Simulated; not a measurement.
# Calculated gradients around a point defect for ZnS with Mg replacing Zn

Defect: Mg replacing Zn, neutral cell, 36 atoms; a supercell of ZnS (space group P6_3mc) built from a COD entry, with the ions relaxed around the defect (PBE).

Space group P31m (No. 157); a = 6.6026, c = 18.6900 Å, γ = 120.00°.

```csv
site,Wyckoff,site symmetry,x,y,z
Zn1,3c,..m,0.6670,0.0000,0.9992
Zn4,3c,..m,0.6648,0.0000,0.5014
Zn7,3c,..m,0.0000,0.3354,0.1654
Zn10,1a,3.m,0.0000,0.0000,0.6671
Zn11,2b,3..,0.3333,0.6667,0.6676
Mg,1a,3.m,0.0000,0.0000,0.3336
Zn14,2b,3..,0.3333,0.6667,0.3334
Zn16,3c,..m,0.0000,0.3332,0.8332
S19,3c,..m,0.6682,0.0000,0.1241
S22,3c,..m,0.6660,0.0000,0.6262
S25,3c,..m,0.0000,0.3426,0.2899
S28,1a,3.m,0.0000,0.0000,0.7918
S29,2b,3..,0.3333,0.6667,0.7922
S31,1a,3.m,0.0000,0.0000,0.4625
S32,2b,3..,0.3333,0.6667,0.4585
S34,3c,..m,0.0000,0.3336,0.9578
```

One atom of each set is listed.

Level of theory: DFT, PBE, plane waves and PAW, scalar-relativistic, 420 eV cutoff, Γ-centred 3×3×1 k-points, Fermi–Dirac smearing 0.01 eV.

Conventions: |V_zz| ≥ |V_yy| ≥ |V_xx|, η = (V_xx − V_yy)/V_zz, C_Q = eQV_zz/h.

Moments used: Q(25Mg) = 199.4 mb; Q(33S) = -69.40 mb; Q(67Zn) = 122.0 mb.

The last gradient column comes from a run on the pure host: its own cell of 12 atoms at the same lattice, PBE, 8×8×2 k-points, ions relaxed with PBE. Small differences can come from the two k-meshes.

(1) List the sites by distance from the defect with their parameters.

Results:

(1) The run is not spin-polarised.

| site | atoms alike | distance (Å) | to the next image (Å) | V_zz (10²¹ V/m²) | η | C_Q (MHz) | V_zz (η) in the pure host |
| --- | --- | --- | --- | --- | --- | --- | --- |
| Mg | 1 | 0.00 | 6.60 | <0.005 | – | ≈0 | Zn 0.051 (0.00) |
| S25 | 3 | 2.40 | 4.42 | -4.32 | 0.20 | 7.24 | 0.006 (0.00) |
| S31 | 1 | 2.41 | 7.03 | -4.24 | 0.00 | 7.11 | 0.075 (0.00) |
| Zn14 | 2 | 3.81 | 3.81 | 0.32 | 0.00 | 0.951 | 0.051 (0.00) |
| Zn4 | 3 | 3.84 | 5.40 | -0.32 | 0.52 | -0.929 | -0.072 (0.00) |
| Zn7 | 3 | 3.85 | 5.40 | -0.35 | 0.15 | -1.02 | 0.073 (0.00) |
| S32 | 2 | 4.47 | 4.47 | 0.26 | 0.00 | -0.444 | 0.075 (0.00) |
| S19 | 3 | 4.49 | 5.90 | -0.22 | 0.22 | 0.373 | 0.16 (0.00) |
| S22 | 3 | 5.90 | 7.02 | 0.20 | 0.85 | -0.333 | 0.16 (0.00) |
| S29 | 2 | 9.38 | 9.38 | -0.16 | 0.00 | 0.266 | 0.006 (0.00) |
| Zn16 | 3 | 9.59 | 9.61 | 0.034 | 0.33 | 0.101 | 0.051 (0.00) |

The nearest sites are listed, then the nearest (where missing) and the farthest of each element: 11 of 16 sites, with |V_zz| up to 0.12 on the others.

Against the pure host, among the host's own atoms, the gradient tensor moves most on S25 at 2.40 Å, by 4.31 along its most changed direction (V_zz from 0.006 to -4.32); on Zn16, the farthest listed (9.59 Å), it moves by 0.05. On Zn7 and S19 the largest value lies along another axis than in the host, so the two V_zz can't be compared directly. On S31 the defect's part outweighs the host's, and V_zz turns sign along the same axis.

The impurity has 4 S at 2.40–2.41 Å.

The defect repeats with the cell of 36 atoms, so it feels its images. Zn14, S32, S29 and Zn16 lie about as near to a second image as to the first, so V_zz and η there (zeros too) aren't those beside a lone defect. The relaxation keeps the site symmetry 3m of the start, so the impurity can move only along its axis; a start off the site could end lower. Where η is near 1 the sign of V_zz means little.

Time and hardware: of two timed runs behind this (inputs of 12 to 36 atoms), the shorter took 1.7 min of wall time and the longer 3.4 min, on one thread of Arm Neoverse N1 or Arm Neoverse V1. Launch command: `dft run input.yaml --threads 1 --pin off --max-ram 3072MiB --backend cpu --events-out ev --progress --plain --runs-dir out`. The machines were shared, so the times are rough. The program was a development build.
